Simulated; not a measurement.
# Rb3Sb2Au3: levels and charges under dearer methods

A database entry relaxed whole under r2SCAN at zero pressure (R-3m, No. 166):

```
CELL_PARAMETERS angstrom
3.26114 1.88282 7.30013
-3.26114 1.88282 7.30013
0.00000 -3.76564 7.30013
ATOMIC_POSITIONS crystal
Rb 0.50000 0.50000 0.50000
Rb 0.08072 0.08072 0.08072
Rb 0.91928 0.91928 0.91928
Sb 0.24701 0.24701 0.24701
Sb 0.75299 0.75299 0.75299
Au 0.50000 0.50000 0.00000
Au 0.00000 0.50000 0.50000
Au 0.50000 0.00000 0.50000
```

Its volume is 33.62 Å³ an atom, +3.5 % against the entry's 32.49, a cell as deposited in COD (1996).

Single points on this cell with plane-wave PAW DFT (r2SCAN 500 eV, hybrids 420 eV; fermi-dirac occupations of width 0.020 eV; no moments): r2SCAN on a 6×6×6 Γ-centred mesh; r2SCAN with spin-orbit coupling on a 4×4×4 Γ-centred mesh; HSE06 on a 4×4×4 Γ-centred mesh; PBE0 on a 4×4×4 Γ-centred mesh.

What does each level give for gap and charges?

The runs give:

```tsv
level	gap (eV), or kind	pressure (GPa)	Bader charge of Rb (e)	Bader charge of Sb (e)	Bader charge of Au (e)
r2SCAN	1.38	0.0	+0.78	-0.37	-0.53
r2SCAN with spin-orbit coupling	1.30	-0.2	+0.78	-0.35	-0.54
HSE06	1.63	0.4	+0.77	-0.38	-0.52
PBE0	2.22	0.4	+0.77	-0.39	-0.51
```

Under r2SCAN the gap is 1.38 eV, over mesh and band path. HSE06 moves it by +0.24 eV and PBE0 by +0.84 eV; PBE0 keeps its exact exchange at long range, which widens the gap over HSE06's by 0.60 eV on their common mesh. Spin-orbit coupling moves the r2SCAN gap by -0.08 eV.

Caveats: the relaxation kept the start's symmetry; HSE06 is read on its mesh and at the zone's corners, PBE0 on its mesh alone; hybrid pressures are good to a few tenths of a GPa; pressure is positive in compression.

Cost: 5 timed runs behind this (inputs of 8 atoms) took 89 s to 10 min of wall time each (median 4.3 min), on 2 threads of Intel Xeon 6975P-C (Granite Rapids). Launch command: `dft run input.yaml --threads 2 --pin off --max-ram 5632MiB --backend cpu --events-out ev --progress --plain --runs-dir out`. The hosts were shared, so the times are rough. The program was a development build.
